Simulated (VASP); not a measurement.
Crystal: MgAl2C2.

```
Al Mg C
1.0
     3.37700    0.00000    0.00000
    -1.68850    2.92457    0.00000
     0.00000    0.00000    5.81700
Al Mg C
2 1 2
Cartesian
  1.6885 0.9749 3.6222
  0.0000 1.9497 2.1948
  0.0000 0.0000 0.0000
  1.6885 0.9749 1.5438
  0.0000 1.9497 4.2732
```

* Program: VASP 6.6.1
* Task: relaxation of cell and atoms
* Functional: PBEsol
* Dispersion: D3(BJ)
* Potentials or basis: VASP PAW PBE potentials, release 64 (Al, Mg, C)
* Cutoff: 600 eV
* k mesh: 7 × 7 × 4
* Occupations: fermi-dirac, width 0.05 eV
* Spin: no spin polarisation

At the start: pressure -3.2 GPa; volume 11.49 Å³/atom.

Problem. Where does the relaxation end?

Solution. Over 10 steps the energy falls by 104.5 meV/atom and the volume is 11.07 Å³/atom (-3.7 %); space group P-3m1 (No. 164, to 0.05 Å).

The path:
| step | energy change (eV) | largest force (eV/Å) | pressure (GPa) | volume (Å³) |
| --- | --- | --- | --- | --- |
| 1 | 0.0000 | 3.0626 | -3.24 | 57.45 |
| 2 | -0.5104 | 0.3435 | 0.43 | 55.54 |
| 3 | -0.5105 | 0.3621 | 0.52 | 55.51 |
| 4 | -0.5195 | 0.1195 | -0.81 | 55.77 |
| 5 | -0.5200 | 0.0545 | -1.17 | 55.84 |
| 6 | -0.5221 | 0.0145 | 0.27 | 55.25 |
| 7 | -0.5222 | 0.0112 | 0.02 | 55.35 |
| 8 | -0.5222 | 0.0105 | -0.01 | 55.36 |
| 9 | -0.5223 | 0.0005 | -0.02 | 55.34 |
| 10 | -0.5223 | 0.0033 | -0.03 | 55.34 |

Final structure:
```cif
data_structure
_symmetry_space_group_name_H-M 'P 1'
_symmetry_Int_Tables_number 1
_cell_length_a 3.3506
_cell_length_b 3.3506
_cell_length_c 5.6920
_cell_angle_alpha 90.000
_cell_angle_beta 90.000
_cell_angle_gamma 120.000
_cell_volume 55.34
loop_
_atom_site_label
_atom_site_type_symbol
_atom_site_fract_x
_atom_site_fract_y
_atom_site_fract_z
_atom_site_occupancy
Al1 Al 0.66667 0.33333 0.65060 1
Al2 Al 0.33333 0.66667 0.34940 1
Mg1 Mg 0.00000 0.00000 0.00000 1
C1 C 0.66667 0.33333 0.26714 1
C2 C 0.33333 0.66667 0.73286 1
```

Caveat: the PAW data sets were made with another functional, which shifts forces and pressure a little.

Run time: the PBEsol+D3(BJ) cell relaxation behind this (5 atoms in its input) took 93 s of wall time on one MPI rank of Intel Xeon Platinum 8488C (Sapphire Rapids). Command: `mpirun -np 1 vasp_std > vasp.out`. The host was shared with other jobs.
